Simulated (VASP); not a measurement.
Te2Pd:

```xyz
3
Lattice="4.0365 0.0000 0.0000 -2.0183 3.4957 0.0000 0.0000 0.0000 5.1262" Properties=species:S:1:pos:R:3 pbc="T T T"
Te    0.0000    2.3305    1.2815
Te    2.0183    1.1652    3.8446
Pd    0.0000    0.0000    0.0000
```

Base run:

| Item | Value |
| --- | --- |
| Program | VASP 6.6.1 |
| Functional | PBEsol |
| Dispersion | D3(BJ) |
| Potentials or basis | VASP PAW PBE potentials, release 64 (Te, Pd) |
| Cutoff | 700 eV |
| k mesh | 9 × 9 × 6 |
| Occupations | gaussian, width 0.1 eV |
| Spin | no spin polarisation |

Its results: band gap on the k mesh none (metal or under the smearing width); pressure -1.1 GPa; largest force 0.759 eV/Å.

Question: After a change of settings the same cell gave: band gap on the k mesh none (metal or under the smearing width); pressure 0.2 GPa; largest force 0.664 eV/Å. Which change was it?
A. cutoff from 700 eV to 400 eV
B. cutoff from 700 eV to 520 eV; k mesh from 9 × 9 × 6 to 3 × 3 × 2
C. cutoff from 700 eV to 520 eV; k mesh from 9 × 9 × 6 to 12 × 12 × 10
D. cutoff from 700 eV to 520 eV; k mesh from 9 × 9 × 6 to 9 × 9 × 8

Answer: B.

Caveats: some runs use coarse meshes; the PAW data sets were made with another functional, which shifts forces and pressure a little; the cell's inner coordinates are idealised or old, which leaves forces on the atoms; pairwise dispersion overbinds metals, which lowers pressure and volume.

Time and hardware: 13 timed runs behind this (PBEsol+D3(BJ) single point; inputs of 3 atoms) needed 9 s to 3.3 min of wall time each (median 32 s), on one MPI rank of Intel Xeon Platinum 8488C (Sapphire Rapids). Launch command: `mpirun -np 1 vasp_std > vasp.out`. The hosts were shared with other jobs, which can slow a run.
